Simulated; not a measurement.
**Zn-67 fingerprints of the forms of ZnIn₂S₄**

All values are calculated (DFT, r2SCAN, plane waves and PAW, scalar-relativistic, 500 eV cutoff), not measured. Q(Zn-67) = 122.0 mb, I = 5/2. The cells come from the Materials Project (computed, not necessarily observed phases), with the atoms as given. Calculated pressures reach 2 GPa in size and forces 0.2 eV/Å in them. Spin–orbit coupling is left out.

(1) Rank the structures by their largest Zn-67 |C_Q|, smallest first.
A. Fd-3m, 14 atoms in the cell run; Zn site: 4 S at 2.41 Å
B. P6_3mc, 14 atoms in the cell run; Zn site: 4 S at 2.32–2.70 Å
C. P-3m1, 14 atoms in the cell run; Zn site: 4 S at 2.33–2.59 Å

Answers

(1) A (0 MHz), C (13.6 MHz), B (27.3 MHz).

In ZnIn2S4 (P-3m1), ZnIn2S4 (P6_3mc) small gradients can still move by 0.1 × 10²¹ V/m² or more with the k-mesh.

Time and hardware: 3 timed runs behind this (inputs of 14 atoms) needed 38 s to 2 min of wall time each, on one thread of various Arm Neoverse and Intel Xeon processors. The hosts were shared, so the times are rough. The program was a development build.
